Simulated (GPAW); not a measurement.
The system is HfO2.

```xyz
6
Lattice="3.5580 0.0000 0.0000 0.0000 3.5580 0.0000 0.0000 0.0000 5.1719" Properties=species:S:1:pos:R:3 pbc="T T T"
Hf    0.0000    0.0000    0.0000
Hf    1.7790    1.7790    2.5859
O     0.0000    1.7790    1.0199
O     1.7790    0.0000    1.5660
O     1.7790    0.0000    4.1519
O     0.0000    1.7790    3.6059
```

Measurements of this composition are mostly on another form, of space group No. 14.

```yaml
Program: GPAW 26.7.0
Task: relaxation of cell and atoms
Functional: PBE
Dispersion: D4
Potentials_or_basis: GPAW PAW data sets (gpaw-data 1.2.1)
Cutoff: 800 eV
Basis: pw
k_mesh: 5 × 5 × 3
Occupations: fermi-dirac, width 0.05 eV
Spin: no spin polarisation
```

At the start: pressure 7.2 GPa; volume 10.91 Å³/atom.

Where does the relaxation end?

Over 3 steps the energy falls by 7.4 meV/atom and the volume is 11.15 Å³/atom (+2.2 %); space group P4_2/nmc (No. 137, to 0.05 Å).

The path:
| step | energy change (eV) | largest force (eV/Å) | pressure (GPa) | volume (Å³) |
| --- | --- | --- | --- | --- |
| 1 | 0.0000 | 0.2422 | 7.16 | 65.47 |
| 2 | -0.0128 | 0.1994 | 5.99 | 65.70 |
| 3 | -0.0443 | 0.0051 | 0.29 | 66.89 |

Final structure:
```cif
data_structure
_symmetry_space_group_name_H-M 'P 1'
_symmetry_Int_Tables_number 1
_cell_length_a 3.5855
_cell_length_b 3.5855
_cell_length_c 5.2029
_cell_angle_alpha 90.000
_cell_angle_beta 90.000
_cell_angle_gamma 90.000
_cell_volume 66.89
loop_
_atom_site_label
_atom_site_type_symbol
_atom_site_fract_x
_atom_site_fract_y
_atom_site_fract_z
_atom_site_occupancy
Hf1 Hf 0.00000 0.00000 0.00000 1
Hf2 Hf 0.50000 0.50000 0.50000 1
O1 O 0.00000 0.50000 0.20125 1
O2 O 0.50000 0.00000 0.29875 1
O3 O 0.50000 0.00000 0.79875 1
O4 O 0.00000 0.50000 0.70125 1
```

Caveat: the k mesh is coarse; the real-space grid changes only in steps as the cell moves.

Cost: the PBE+D4 cell relaxation behind this (6 atoms in its input) took 68 s of wall time on one thread of AMD EPYC 7B13 (Zen 3). The host was shared with other jobs, which can slow a run.
